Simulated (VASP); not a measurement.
TiCl2:

```xyz
3
Lattice="3.5610 0.0000 0.0000 -1.7805 3.0839 0.0000 0.0000 0.0000 5.8750" Properties=species:S:1:pos:R:3 pbc="T T T"
Ti    0.0000    0.0000    0.0000
Cl    1.7805    1.0280    4.4062
Cl    0.0000    2.0559    1.4688
```

| Property | Result |
| --- | --- |
| Program | VASP 6.6.1 |
| Task | single point |
| Functional | PBE |
| Potentials or basis | VASP PAW PBE potentials, release 64 (Ti_sv, Cl) |
| Cutoff | 520 eV |
| k mesh | 9 × 9 × 5 |
| Occupations | fermi-dirac, width 0.05 eV |
| Spin | no spin polarisation |

On this cell: pressure -3.3 GPa; largest force 0.249 eV/Å; band gap on the k mesh none (metal or under the smearing width).

The same run follows on a disturbed copy (atoms moved at random, drawn with an rms of 0.05 Å):

```
Ti Cl
1.0
     3.56100    0.00000    0.00000
    -1.78050    3.08392    0.00000
     0.00000    0.00000    5.87500
Ti Cl
1 2
Direct
  0.99671 0.00353 0.00301
  0.66937 0.33625 0.74776
  0.33059 0.66612 0.24452
```

**Question.** What changes?

**Answer.** The energy (extrapolated to zero smearing) moves by +1.3 meV/atom; pressure -3.0 GPa; largest force 0.367 eV/Å; band gap on the k mesh none (metal or under the smearing width).

Forces on the atoms (eV/Å):
```
Ti   0.104 -0.058 -0.347
Cl  -0.073  0.004  0.343
Cl  -0.031  0.054  0.004
```

Stress tensor (GPa, compression positive):
```
-5.00 -0.05  0.15
-0.05 -4.82  0.16
 0.15  0.16  0.87
```

Caveats: the cell's inner coordinates are idealised or old, which leaves forces on the atoms; semilocal functionals often make such compounds metallic where correlation or magnetic order opens a gap, which also shifts bond lengths; this functional lacks dispersion, which binds the layers, so the pressure and a relaxed spacing across them are unreliable (some runs).

Of two timed runs behind this (PBE single point; inputs of 3 atoms), the shorter took 42 s of wall time and the longer 3.3 min, on one MPI rank of Intel Xeon Platinum 8559C (Emerald Rapids). Launch command: `mpirun -np 1 vasp_std > vasp.out`. The hosts were shared with other jobs.
